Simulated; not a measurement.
The calculation used DFT PBE, scalar-relativistic, plane waves, PAW. All cells share a 420 eV cutoff and Γ-centred k meshes spaced at most about 0.3 Å⁻¹ (about 0.25 or finer for metals, 2π included). Collinear spin in cells that started with moments and kept them past the coarse steps, no spin elsewhere.

Temperature and zero-point effects are left out.

Two relaxed structures of CdO2:

A. (site moments Cd 0.2; O 0.9 (×2) μB) Space group P-3m1 (No. 164), trigonal, a = 3.471 Å, c = 4.036 Å. Around Cd lie 6 O at 2.23 Å; O has 3 Cd at 2.23 Å.

B. (no spin) Space group Immm (No. 71), orthorhombic, a = 3.804 Å, b = 4.125 Å, c = 4.919 Å. Cd has 4 O at 2.31 Å and 4 O at 2.57 Å; around O lie 1 O at 1.51 Å, 2 Cd at 2.31 Å and 2 Cd at 2.57 Å.

Question: Which would you expect to be lower, and how large is the difference?

Answer: B is lower, by 0.35 eV/atom. A has space group P-3m1 (No. 164), 14.0 Å³/atom and no gap on its mesh; B has space group Immm (No. 71), 12.9 Å³/atom and a gap of 0.26 eV. Counting O atoms around Cd (those within 1.25 times the shortest such distance or 1.15 times the sum of covalent radii; a plus sign parts nearer from farther groups), A has Cd 6 and B has Cd 4+4. B holds O–O pairs (shortest 1.51 Å, as in peroxide); in A the shortest O–O distance is 2.82 Å. Their magnetic states differ too. Both come from invented guesses. A third cell relaxed alike, in Pa-3 (a Materials Project cell), lies 160 meV/atom below the lower of the two.

Weakly bound directions are ill-defined at this level, which has no dispersion term (P-3m1), and this can change margins and order among such cells. Kohn–Sham gaps at this level usually fall short of measured ones. Another magnetic order may lie lower. Cells relaxed within their symmetry can be saddle points.

Time and hardware: 3 of the runs behind this (PBE cell relaxation; inputs of 3 to 12 atoms) took 44 s to 3.4 min of wall time each, on one thread of AMD EPYC (Zen 3). Launch command: `dft run input.yaml --threads 1 --pin off --max-ram 2560MiB --backend cpu --events-out ev --progress --plain --runs-dir out`. The hosts were shared, and the program was a development build.
